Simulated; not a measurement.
# Br: equation of state with BLYP

Br:

```
Br
1.0
    -1.44844    1.40828    3.49134
     1.42422   -1.48416    3.51190
     1.44376    1.47948   -3.52153
Br
1
Direct
  0.00000 0.00000 0.00000
```

* Program: an electronic-structure code
* Task: equation of state
* Functional: BLYP
* Potentials or basis: all-electron LAPW, scalar-relativistic
* Basis error allowed: 0.001 eV/atom
* k mesh: 13 × 13 × 13
* Occupations: tetrahedron
* Spin: no spin polarisation

| Property | Result |
| --- | --- |
| Equilibrium volume | 32.06 Å³/atom (rough: see the caveat) |
| Bulk modulus at fixed shape and positions | 26 GPa (rough) |

Energy against volume, from the lowest point:
| volume (Å³/atom) | energy (meV/atom) |
| --- | --- |
| 27.257 | 75.74 |
| 27.837 | 54.84 |
| 28.417 | 37.76 |
| 28.997 | 24.08 |
| 29.577 | 13.43 |
| 30.157 | 5.50 |
| 30.737 | 0.00 |

All runs of the series together: 8.4 min on 1 thread of Arm Neoverse V2, with other jobs on the host.

Caveat: the minimum lies near or beyond the end of the volumes run; the cell was scaled at fixed shape and fractional positions, which overstates the stiffness of a crystal with free parameters, most of all of layers and chains; with tetrahedron occupations forces and stress needn't match the slope of the energy.
